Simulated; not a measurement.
Crystal: NbRu.

```xyz
2
Lattice="3.0000 0.0000 0.0000 0.0000 3.0000 0.0000 0.0000 0.0000 3.3800" Properties=species:S:1:pos:R:3 pbc="T T T"
Ru    1.5000    1.5000    1.6900
Nb    0.0000    0.0000    0.0000
```

```yaml
Program: an electronic-structure code
Task: relaxation of cell and atoms
Functional: LDA
Potentials_or_basis: built-in PAW
Cutoff: "420 eV (not typed: the program's choice for these potentials)"
k_mesh: 7 × 7 × 6
Occupations: fermi-dirac, width 0.05 eV
Spin: no spin polarisation
```

At the start: volume 15.21 Å³/atom.

Where does the relaxation end?

It ends after 4 steps and the volume is 15.19 Å³/atom (-0.2 %); space group P4/mmm (No. 123, to 0.05 Å).

The path:
```tsv
step	energy change (eV)	largest force (eV/Å)	volume (Å³)
1	0.0000	0.0000	30.42
2	-0.0115	0.0000	30.38
3	-0.0115	0.0000	30.37
4	-0.0115	0.0000	30.37
```

Final structure:
```
Ru Nb
1.0
     3.02869    0.00000    0.00000
     0.00000    3.02869    0.00000
     0.00000    0.00000    3.31086
Ru Nb
1 1
Direct
  0.50000 0.50000 0.50000
  0.00000 0.00000 0.00000
```

Caveat: the plane-wave basis is chosen anew once the cell has moved, so the energies of steps on either side of that aren't comparable; the PAW data sets come from PBE, with cores solved anew for the run's functional, which leaves a small shift of forces and pressure.

Timing: the LDA cell relaxation behind this (2 atoms in its input) took 3.8 s of wall time on 2 threads of Arm Neoverse V2, with a peak memory of 0.31 GiB. Command: `dft run input.yaml --threads 2 --pin off --max-ram 5632MiB --backend cpu --events-out ev --progress --plain --runs-dir out`. The host was shared, so the time is rough. The program was a development build.
